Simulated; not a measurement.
KMg3AlSi3O10F2: which input changes reach the field gradients?

Cell: a computed structure from the Materials Project (it need not be an observed phase), taken as it stands.

```
K Mg Al Si O F
1.0
     5.29451    0.00000    0.00000
     2.64425    4.58773    0.00000
     0.84892    1.55219   10.00175
K Mg Al Si O F
1 3 1 3 10 2
Direct
  0.00126 0.50604 0.98001
  0.66030 0.66698 0.50603
  0.33644 0.32707 0.50527
  0.00086 0.00229 0.50504
  0.33362 0.90835 0.77506
  0.66726 0.24000 0.77909
  0.66824 0.09012 0.22776
  0.33417 0.75503 0.22792
  0.98817 0.99131 0.83441
  0.00075 0.94916 0.16889
  0.33282 0.96719 0.60036
  0.66631 0.29552 0.61266
  0.66984 0.03912 0.38852
  0.33369 0.69883 0.38863
  0.43728 0.13120 0.83452
  0.57753 0.54226 0.83389
  0.50673 0.93585 0.17065
  0.49396 0.44286 0.16828
  0.00038 0.63596 0.59419
  0.99040 0.37487 0.39882
```

Atoms are numbered from 1 in the order listed; like atoms form one site, named after its first atom.

Reference run. The numbers come from a DFT calculation (PBE, plane waves and PAW, scalar-relativistic, 420 eV cutoff, Γ-centred 5×5×3 k-points, Fermi–Dirac smearing 0.02 eV).

It gives V_zz (10²¹ V/m²) O17 9.24 (η 0.13), F19 -2.54 (η 0.05), Si6 1.49 (η 0.00), among others. Each of these runs changes the input as listed (caps on SCF iterations aside):

A. basis.ecutrho_ratio: not typed → 12; kpoints.mp_grid.grid: [5, 5, 3] → [2, 2, 2]
B. scf.occupations: {method: fermi_dirac, width: 0.02} → not typed

(1) How does each run end, and how far do the gradients move?

## Answers

(1) 

```
run  O17 V_zz (η)  F19 V_zz (η)  Si6 V_zz (η)  largest change of a gradient tensor, all atoms                                                                                                          note
  A   9.18 (0.15)  -2.51 (0.05)   1.48 (0.00)                                            0.12                                                                  converged; mesh coarser than the reference's
  B             –             –             –                                               –  refused: `scf.occupations.method` is required: fixed only where the cell keeps a band gap throughout the run
```

Run A moves a gradient tensor by up to 0.12, on O17 (V_zz from 9.24 to 9.18); against its own size the tensor moves most on O11 among sites above 0.3 (by 0.03, V_zz from 1.52 to 1.55). Run B holds no occupation method.

Run A changes basis.ecutrho_ratio, kpoints.mp_grid.grid together, so the table can't tell their shares apart.

On the reference run: At this cell the principal stresses reach 5 GPa in size with PBE, which can matter for small gradients. The largest force is 0.4 eV/Å, so the atoms aren't at the calculated equilibrium and relaxing them would move these values.
